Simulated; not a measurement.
SrHg from LDA upwards

The starting cell is an entry of the Crystallography Open Database (1974):

```yaml
crystal:
  lattice:
    - [3.95500, 0.00000, 0.00000]
    - [0.00000, 3.95500, 0.00000]
    - [0.00000, 0.00000, 3.95500]
  atoms:
    - { symbol: Sr, position: [0.50000, 0.50000, 0.50000] }
    - { symbol: Hg, position: [0.00000, 0.00000, 0.00000] }
```

Atoms and cell were relaxed at zero pressure with plane-wave PAW DFT (one set of PAW datasets, made under PBE, for all functionals; 420 eV; 8×8×8 Γ-centred mesh, fermi-dirac occupations of width 0.100 eV; no spin polarisation, no spin-orbit coupling, no dispersion correction), keeping the symmetry (Pm-3m, No. 221).

**Question.** What cells and energies do LDA, PBEsol, PBE give?

**Answer.** The relaxed conventional cells:

| functional | a (Å) | volume (Å³/atom) | formation energy (eV/atom) |
| --- | --- | --- | --- |
| LDA | 3.850 | 28.54 | -0.622 |
| PBEsol | 3.917 | 30.05 | -0.572 |
| PBE | 4.013 | 32.31 | -0.537 |
| the entry | 3.955 | 30.93 | – |

LDA gives the smallest volume and PBE the largest, 13.2 % more, the usual order, since LDA overbinds and PBE's gradient terms loosen the lattice. Against the entry's volume: LDA -7.7 %, PBEsol -2.9 %, PBE +4.5 %; PBEsol comes nearest. The formation energies span 0.08 eV an atom, lowest under LDA.

Caveats: each relaxation keeps the start's symmetry, so a distorted cell may lie lower; computed cells are at 0 K with fixed nuclei, while the entry holds thermal expansion, often some tenths of a per cent in volume and more in soft crystals; no spin-orbit coupling, which moves formation energies of heavy elements; formation energies are at zero smearing against the elements' usual phases under the same functional, gases as free molecules, uncorrected.

Time and hardware: 4 timed runs behind this (inputs of 2 atoms) took 2.3 to 3.3 s of wall time each, on 2 threads of AMD EPYC 9R45 (Zen 5). Launch command: `dft run input.yaml --threads 2 --pin off --max-ram 5632MiB --backend cpu --events-out ev --progress --plain --runs-dir out`. The hosts were shared, so the times are rough. The program was a development build.
